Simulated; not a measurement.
# Sr2H3I (P-3m1): reference runs

Aim: a first look at Sr2H3I with PBE, on the cell as given and on a disturbed one.

Everything below comes from runs of the program. Logs are shortened: lines on timing, memory, paths and dates and some standing lists are left out, and cuts for length are marked.

## (1) The crystal as given

Symmetry: P-3m1, No. 164, trigonal system. The conventional cell has a = 4.243 Å, b = 4.243 Å, c = 7.683 Å, α = 90.00°, β = 90.00°, γ = 120.00°. Around I (site symmetry -3m) lie 6 Sr at 3.48 Å and 8 H at 3.68 to 3.84 Å. Sr (site symmetry 3m) is surrounded by 7 H at 2.47 to 2.81 Å. H (site symmetry 3m) has 4 Sr at 2.47 Å and 3 H at 2.68 Å as nearest neighbours. Around H (site symmetry -3m) lie 6 H at 2.68 Å and 6 Sr at 2.81 Å.

The cell comes from a database or a generator and needn't be the stable form of this composition.

## (2) Single point, PBE

input.yaml

```yaml
crystal:
  lattice:
    - [4.2427287671, 0.0, 0.0]
    - [-2.1213643835, 3.6743108937, 0.0]
    - [0.0, 0.0, 7.68274743]
  atoms:
    - { symbol: I, position: [0.0, 0.0, 0.0] }
    - { symbol: Sr, position: [0.3333333333, 0.6666666667, 0.32134471] }
    - { symbol: Sr, position: [0.6666666667, 0.3333333333, 0.67865529] }
    - { symbol: H, position: [0.3333333333, 0.6666666667, 0.6427485] }
    - { symbol: H, position: [0.6666666667, 0.3333333333, 0.3572515] }
    - { symbol: H, position: [0.0, 0.0, 0.5] }
hamiltonian:
  xc: pbe
  pseudopotentials: { kind: paw }
kpoints:
  mp_grid: { grid: [7, 7, 4] }
scf:
  occupations: { method: fermi_dirac, width: 0.05 }
output:
  forces: true
  stress: true
  eigenvalues: true
```

Potentials or basis: built-in PAW.

The run is started by

```
$ dft run input.yaml --threads 2 --pin off --max-ram 5120MiB --backend cpu --events-out ev --progress --plain --runs-dir out
```

The program printed:

```text
Warning: RAYON_NUM_THREADS=2 ignored (pool sized by the plan → 2); use --threads N
Engine: dft, aarch64-unknown-linux-gnu
Pseudopotentials: kind: paw
Pseudopotential: I, paw, valence charge 17, recommended cutoff 420 eV (normal), I.paw
Pseudopotential: Sr, paw, valence charge 10, recommended cutoff 420 eV (normal), Sr.paw
Pseudopotential: H, paw, valence charge 1, recommended cutoff 420 eV (normal), H.paw
Functional definition: PBE
  parameter kappa = 0.804
  parameter beta = 0.06672455060314922
  exchange = pbe_x(kappa = kappa, mu = beta*pi^2/3)
  correlation = pbe_c(beta = beta)
Crystal: 6 atoms, lattice volume = 119.767 Å³
Basis set: ecut = 420 eV, 2335 PW (Γ), exchange–correlation on 60×60×108 points (8 copies of the dense FFT grid, shifted against one another)
Bands: 26, of which v1, the nominal top of the filled ones, is band 20 counted from 1 (19 counted from 0)
Symmetry: 12 space group operations
Space group: P-3m1 (ITA 164), of the structure as read, at distance tolerance 4.9e-5 Å
k-points: 28 of 196
Non-local potential: I, projectors of the file, l = 0: 2, l = 1: 2, l = 2: 2, l = 3: 2
Non-local potential: Sr, projectors of the file, l = 0: 3, l = 1: 2, l = 2: 2
Non-local potential: H, projectors of the file, l = 0: 2, l = 1: 1
PAW form: soft (Blöchl's): semilocal exchange-correlation on the pseudo side does not see the compensation charge
PAW one-centre angular grid: I, 590 points (default); XC on 64 Gauss nodes
PAW one-centre angular grid: Sr, 110 points (default); XC on 64 Gauss nodes
PAW one-centre angular grid: H, 110 points (default); XC on 64 Gauss nodes
Initial density: superposition of atomic densities (neutral atoms: chi_scale 0, normalization atom), corrected by the library's trained network
Initial wavefunctions: pseudopotential atomic-orbital guess
Functional: x = pbe(κ = 0.804, μ = 0.2195149727645171), c = pbe(β = 0.06672455060314922)
SCF iter   1: F=—  HF=-14654.093298 eV  |F-HF|=—  |Δ(HF+E_count)|=         —  Δρ=1.36e-3  dr2=2.55e-3  ethr=1.77e-3  ⟨swp⟩=12.2  Hψ=4707  notcnv=0
preconditioner: auto → Resta (q_TF=auto, 2.273 Å⁻¹)  ε∞=4.0  [insulator: Δε(μ)=2.156 eV  Ē_g=6.794 eV  σ=0.050 eV  W_gap=1.00  n_scr=22 (ndim 8)  ℏωp=11.8 eV  f_vac=0.000  D(μ)=0.00/eV (n_scr^D=0)  ε∞_Penn≈4.0]
SCF iter   2: F=—  HF=-14654.095561 eV  |F-HF|=—  |Δ(HF+E_count)|=   2.26e-3  Δρ=6.66e-4  dr2=6.02e-4  ethr=6.38e-6  ⟨swp⟩=3.8  Hψ=1937  notcnv=0  defer=28
SCF iter   3: F=—  HF=-14654.096019 eV  |F-HF|=—  |Δ(HF+E_count)|=   4.58e-4  Δρ=1.85e-4  dr2=3.83e-5  ethr=1.50e-6  ⟨swp⟩=2.0  Hψ=889  notcnv=0  defer=28
SCF iter   4: F=—  HF=-14654.096046 eV  |F-HF|=—  |Δ(HF+E_count)|=   2.72e-5  Δρ=6.99e-5  dr2=5.31e-6  ethr=9.57e-8  ⟨swp⟩=2.8  Hψ=1183  notcnv=0  defer=28
SCF iter   5: F=—  HF=-14654.096052 eV  |F-HF|=—  |Δ(HF+E_count)|=   5.93e-6  Δρ=1.28e-5  dr2=3.10e-7  ethr=1.33e-8  ⟨swp⟩=2.1  Hψ=1054  notcnv=0  defer=28
SCF iter   6: F=-14654.096052 eV  HF=-14654.096052 eV  |F-HF|=8.88e-9  |Δ(HF+E_count)|=   1.53e-7  Δρ=4.77e-6  dr2=3.72e-8  ethr=2.50e-10  ⟨swp⟩=11.5  Hψ=4026  notcnv=0
SCF 1 converged in 6 iterations: F = -14654.096052 eV  dr2 = 3.72e-8
SCF converged after 6 iterations
Free energy (F): -14654.096052 eV
Harris-Foulkes:  -14654.096052 eV  (|F-HF|=8.88e-9)
Internal energy: -14654.096052 eV  (E = F + TS)
E sigma→0 (E₀):  -14654.096052 eV
Fermi energy:    8.189875 eV
--- Per-component energies (eV) ---
  E_band       = -581.196666
  E_kinetic    = 719.704142
  E_local      = -3401.069504  (includes V_loc(G=0)·N_el)
  E_nonlocal   = 317.413434
  E_hartree    = 1386.457342
  E_xc         = -502.820903
  E_vxc        = -489.093299  (∫ρ·V_xc dr)
  E_paw        = -10207.756259  (= ΣΔE_a)
  E_vpaw       = -501.066312  (= ΣTr[D̂ρ^β])
  E_aug_tail   = -0.003542  (compensation charges beyond the density's cutoff)
  E_ewald      = -2966.020762
  E_smearing   = -0.000000  (= −TS)
  E_closure    = -0.000000  (closes the sum)
  Σ components = -14654.096052   (vs F -14654.096052, Δ=0.00e0)
--- Forces (eV/Å), atoms counted from 1 ---
  atom   1  I     -0.00000000     0.00000000    -0.00000000
  atom   2  Sr     0.00000000     0.00000000     0.02320590
  atom   3  Sr    -0.00000000    -0.00000000    -0.02320590
  atom   4  H      0.00000000    -0.00000000    -0.00449079
  atom   5  H      0.00000000     0.00000000     0.00449079
  atom   6  H      0.00000000    -0.00000000     0.00000000
  max |Σ_I F_I| component: 3.47e-18 eV/Å
--- Stress (GPa, compression-positive) ---
        0.096908      -0.000000      -0.000000
       -0.000000       0.096908      -0.000000
        0.000000      -0.000000       0.216118
  P = ⅓ Tr σ = 0.1366 GPa (1.366 kbar)
--- Band table (eV; the first three rows and the last of 28) ---
  k-point 0: bands = ["-38.5031", "-38.4965", "-38.4965", "-38.4664", "-38.4664", "-27.9752", "-27.9259", "-10.2874", "-9.9132", "-9.9132", "-9.9051", "-9.8297", "-9.8297", "-6.3764", "2.2275", "2.5152", "4.7468", "4.8074", "4.8074", "7.0680", "10.0515", "10.1301", "10.1301", "10.2042", "10.2042", "11.3028"]
  k-point 1: bands = ["-38.5031", "-38.4965", "-38.4965", "-38.4664", "-38.4664", "-27.9751", "-27.9260", "-10.2664", "-9.9318", "-9.9133", "-9.9133", "-9.8296", "-9.8296", "-6.3634", "1.7473", "3.2002", "4.5642", "4.8003", "4.8003", "7.1117", "10.0004", "10.0004", "10.0198", "10.4400", "10.4400", "10.9868"]
  k-point 2: bands = ["-38.5031", "-38.4965", "-38.4965", "-38.4664", "-38.4664", "-27.9749", "-27.9262", "-10.2416", "-9.9622", "-9.9135", "-9.9135", "-9.8294", "-9.8294", "-6.3503", "1.5260", "3.8653", "4.1419", "4.7934", "4.7934", "7.1622", "9.8670", "9.9164", "9.9164", "10.7427", "10.7427", "11.1536"]
  k-point 27: bands = ["-38.5028", "-38.4966", "-38.4966", "-38.4661", "-38.4660", "-27.9418", "-27.9329", "-10.1929", "-10.1723", "-10.0740", "-9.9303", "-9.8986", "-9.8843", "-6.0280", "2.8883", "3.3582", "3.4112", "4.2157", "4.4997", "4.7203", "9.9145", "10.3862", "10.4100", "11.4644", "11.7351", "11.7479"]
```

Wall time 2.8 s (2 threads of Arm Neoverse V1, shared host); peak memory 0.4 GiB.

Results:

```yaml
Free_energy: -14654.0961 eV
Pressure: 0.1 GPa
Largest_force: 0.023 eV/Å
Band_gap_on_the_k_mesh: 2.16 eV, indirect (least direct gap 2.70 eV)
```

Forces on the atoms (eV/Å):
```
I    0.000  0.000  0.000
Sr   0.000  0.000  0.023
Sr   0.000  0.000 -0.023
H    0.000  0.000 -0.004
H    0.000  0.000  0.004
H    0.000  0.000  0.000
```

Levels at points of the mesh, in eV from the valence-band top:
```csv
k point,band 18,band 19,band 20,band 21,band 22,band 23
"(0.00, 0.00, 0.00)",-2.35,-2.35,-0.09,2.89,2.97,2.97
"(0.00, 0.00, -0.50)",-2.37,-2.37,0.00,2.70,2.75,2.75
```

Caveat: odd divisions of the mesh miss points on the zone boundary, where band edges often lie, so the gap on the mesh can be too wide; spin-orbit coupling is left out, which moves the levels of the heavy elements.

## (3) Single point, PBE (atoms moved at random, drawn with an rms of 0.05 Å)

input.yaml

```yaml
crystal:
  lattice:
    - [4.2427287671, 0.0, 0.0]
    - [-2.1213643835, 3.6743108937, 0.0]
    - [0.0, 0.0, 7.68274743]
  atoms:
    - { symbol: I, position: [0.003958, -0.006311, -0.001924] }
    - { symbol: Sr, position: [0.324734, 0.66231, 0.322774] }
    - { symbol: Sr, position: [0.668983, 0.341275, 0.680321] }
    - { symbol: H, position: [0.324374, 0.676715, 0.645652] }
    - { symbol: H, position: [0.664175, 0.343334, 0.358113] }
    - { symbol: H, position: [-9.0e-05, 0.006339, 0.495671] }
hamiltonian:
  xc: pbe
  pseudopotentials: { kind: paw }
kpoints:
  mp_grid: { grid: [7, 7, 4] }
scf:
  occupations: { method: fermi_dirac, width: 0.05 }
output:
  forces: true
  stress: true
  eigenvalues: true
```

Potentials or basis: built-in PAW.

The run is started by

```
$ dft run input.yaml --threads 2 --pin off --max-ram 5120MiB --backend cpu --events-out ev --progress --plain --runs-dir out
```

The program printed:

```text
Warning: RAYON_NUM_THREADS=2 ignored (pool sized by the plan → 2); use --threads N
[... 6 set-up lines as earlier in the session ...]
[... 51 lines left out ...]
  atom   1  I     -0.06460641     0.04967774     0.06120543
  atom   2  Sr     0.02335664     0.11351264    -0.01111710
  atom   3  Sr    -0.08675029    -0.04659975    -0.06877033
  atom   4  H      0.13859931    -0.03449074    -0.04086062
  atom   5  H      0.02942957    -0.10053712     0.00917594
  atom   6  H     -0.04003629     0.01844500     0.05033728
  max |Σ_I F_I| component: 2.94e-5 eV/Å
--- Stress (GPa, compression-positive) ---
        0.288381       0.095164      -0.018543
        0.095164      -0.010714      -0.049187
       -0.018543      -0.049187       0.205158
  P = ⅓ Tr σ = 0.1609 GPa (1.609 kbar)
--- Band table (eV; the first three rows and the last of 99) ---
  k-point 0: bands = ["-38.5003", "-38.4942", "-38.4933", "-38.4638", "-38.4637", "-27.9792", "-27.9258", "-10.2901", "-9.9209", "-9.9130", "-9.9081", "-9.8339", "-9.8249", "-6.3739", "2.2292", "2.5106", "4.7465", "4.8034", "4.8201", "7.0558", "10.0121", "10.1241", "10.1395", "10.2094", "10.2295", "11.3087"]
  k-point 1: bands = ["-38.5003", "-38.4942", "-38.4933", "-38.4638", "-38.4637", "-27.9791", "-27.9259", "-10.2690", "-9.9348", "-9.9210", "-9.9131", "-9.8338", "-9.8248", "-6.3609", "1.7470", "3.1972", "4.5690", "4.7943", "4.8094", "7.0994", "9.9646", "10.0015", "10.0435", "10.4288", "10.4561", "10.9971"]
  k-point 2: bands = ["-38.5003", "-38.4942", "-38.4933", "-38.4638", "-38.4637", "-27.9789", "-27.9260", "-10.2441", "-9.9652", "-9.9211", "-9.9133", "-9.8336", "-9.8248", "-6.3478", "1.5257", "3.8549", "4.1539", "4.7867", "4.8023", "7.1496", "9.8638", "9.9131", "9.9205", "10.7259", "10.7552", "11.1526"]
  k-point 98: bands = ["-38.5001", "-38.4943", "-38.4934", "-38.4637", "-38.4633", "-27.9568", "-27.9269", "-10.2141", "-10.1691", "-10.0172", "-9.9184", "-9.8871", "-9.8708", "-6.0963", "2.7771", "3.1652", "3.8567", "4.0700", "4.5230", "5.1467", "9.5994", "10.1088", "10.3691", "10.8619", "11.4103", "12.3800"]
```

It took 16 s on 2 threads of Arm Neoverse V1, shared host; peak memory 0.5 GiB.

Results:

* Free energy: -14654.0840 eV
* Pressure: 0.2 GPa
* Largest force: 0.149 eV/Å
* Band gap on the k mesh: 2.15 eV, indirect (least direct gap 2.71 eV)

Forces on the atoms (eV/Å):
```
I   -0.065  0.050  0.061
Sr   0.023  0.114 -0.011
Sr  -0.087 -0.047 -0.069
H    0.139 -0.034 -0.041
H    0.029 -0.101  0.009
H   -0.040  0.018  0.050
```

Stress tensor (GPa, compression positive):
```
 0.29  0.10 -0.02
 0.10 -0.01 -0.05
-0.02 -0.05  0.21
```

Levels at points of the mesh, in eV from the valence-band top:
| k point | band 17 | band 18 | band 19 | band 20 | band 21 | band 22 | band 23 | band 24 |
| --- | --- | --- | --- | --- | --- | --- | --- | --- |
| (0.00, 0.00, 0.00) | -2.40 | -2.35 | -2.33 | -0.09 | 2.86 | 2.97 | 2.99 | 3.06 |
| (0.00, 0.00, -0.50) | -3.00 | -2.36 | -2.35 | 0.00 | 2.71 | 2.76 | 2.77 | 3.58 |

Caveat: odd divisions of the mesh miss points on the zone boundary, where band edges often lie, so the gap on the mesh can be too wide; spin-orbit coupling is left out, which moves the levels of the heavy elements.
